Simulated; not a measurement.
## Perturbing CaMgAsO4F

Base: a COD entry whose atoms were relaxed with r2SCAN, the cell held.

```yaml
crystal:
  lattice:
    - [3.34400, -4.47200, 0.00000]
    - [3.34400, 4.47200, 0.00000]
    - [-2.76993, 0.00000, 6.47716]
  atoms:
    - { symbol: Ca, position: [0.33611, 0.67102, 0.75097] }
    - { symbol: Ca, position: [0.67102, 0.33611, 0.25097] }
    - { symbol: Mg, position: [0.00357, 0.00356, 0.50097] }
    - { symbol: Mg, position: [0.00356, 0.00357, 0.00097] }
    - { symbol: As, position: [0.68235, 0.32478, 0.75098] }
    - { symbol: As, position: [0.32478, 0.68235, 0.25098] }
    - { symbol: O, position: [0.74449, 0.61985, 0.92447] }
    - { symbol: O, position: [0.61985, 0.74449, 0.42447] }
    - { symbol: O, position: [0.10471, 0.67496, 0.38085] }
    - { symbol: O, position: [0.67496, 0.10471, 0.88085] }
    - { symbol: O, position: [0.90242, 0.33217, 0.62111] }
    - { symbol: O, position: [0.33217, 0.90242, 0.12111] }
    - { symbol: O, position: [0.38728, 0.26261, 0.57749] }
    - { symbol: O, position: [0.26261, 0.38728, 0.07749] }
    - { symbol: F, position: [0.08557, 0.92155, 0.75097] }
    - { symbol: F, position: [0.92155, 0.08557, 0.25097] }
```

Sites (sets of like atoms) are named by element and the number of their first atom in this list.

Computed with an electronic-structure code: DFT, r2SCAN, plane waves and PAW, scalar-relativistic, 500 eV cutoff, Γ-centred 4×4×4 k-points, Fermi–Dirac smearing 0.02 eV.

Gradients in 10²¹ V/m², for some of the sites:

```json
{"site": "Ca1", "atoms": "1", "V_zz base": "4.81", "η base": "0.25", "V_zz variant": "4.75", "η variant": "0.27"}
{"site": "Ca2", "atoms": "2", "V_zz base": "4.81", "η base": "0.25", "V_zz variant": "4.87", "η variant": "0.23"}
{"site": "Mg3", "atoms": "3", "V_zz base": "-1.38", "η base": "0.52", "V_zz variant": "-1.32", "η variant": "0.72"}
{"site": "Mg4", "atoms": "4", "V_zz base": "-1.38", "η base": "0.52", "V_zz variant": "-1.38", "η variant": "0.52"}
{"site": "As5", "atoms": "5", "V_zz base": "1.38", "η base": "0.88", "V_zz variant": "1.47", "η variant": "0.93"}
{"site": "As6", "atoms": "6", "V_zz base": "1.38", "η base": "0.88", "V_zz variant": "1.45", "η variant": "0.87"}
{"site": "O7", "atoms": "7", "V_zz base": "12.20", "η base": "0.02", "V_zz variant": "12.33", "η variant": "0.03"}
{"site": "O13", "atoms": "13", "V_zz base": "12.20", "η base": "0.02", "V_zz variant": "12.10", "η variant": "0.01"}
{"site": "O9", "atoms": "9", "V_zz base": "12.39", "η base": "0.04", "V_zz variant": "12.22", "η variant": "0.04"}
{"site": "O10", "atoms": "10", "V_zz base": "12.39", "η base": "0.04", "V_zz variant": "12.54", "η variant": "0.04"}
{"site": "O11", "atoms": "11", "V_zz base": "12.39", "η base": "0.04", "V_zz variant": "12.57", "η variant": "0.05"}
{"site": "O12", "atoms": "12", "V_zz base": "12.39", "η base": "0.04", "V_zz variant": "12.26", "η variant": "0.03"}
{"site": "F15", "atoms": "15", "V_zz base": "-3.56", "η base": "0.57", "V_zz variant": "-3.66", "η variant": "0.61"}
{"site": "F16", "atoms": "16", "V_zz base": "-3.56", "η base": "0.57", "V_zz variant": "-3.44", "η variant": "0.53"}
```

Q: Which change was made?
A. volume scaled by 1.03, ions relaxed
B. z stretched by 1 %, ions relaxed
C. atom 3 (Mg) moved by 0.10 Å along (0.100, 0.000, 0.000) Å

A: C. It leaves 16 symmetry-distinct sites where the base has 6, which no other option does. The largest change of V_zz is on O11, from 12.39 to 12.57. The whole tensor moves most on As5, by 0.53 along its most changed direction. In per cent, |V_zz| changes by -1 to +1 on Ca, -5 to 0 on Mg, +5 to +6 on As, -1 to +1 on O, -3 to +3 on F (all sites that start above 0.5). Where |V_zz| stays above 0.1, η moves most on Mg3, from 0.52 to 0.72. The table leaves out 2 of the 16 sites, with |V_zz| up to 12.29; their tensors move by 0.17 at most along any direction. The statements above cover all sites.

For the variant: The atoms aren't relaxed after the move (largest force 1.1 eV/Å).

Cost: 4 timed runs behind this (inputs of 16 atoms) took 46 s to 1.7 min of wall time each, on 4 threads of Arm Neoverse V1. Launch command: `dft run input.yaml --threads 4 --pin off --max-ram 8192MiB --backend cpu --events-out ev --progress --plain --runs-dir out`. The hosts were shared with other jobs. The program was a development build.
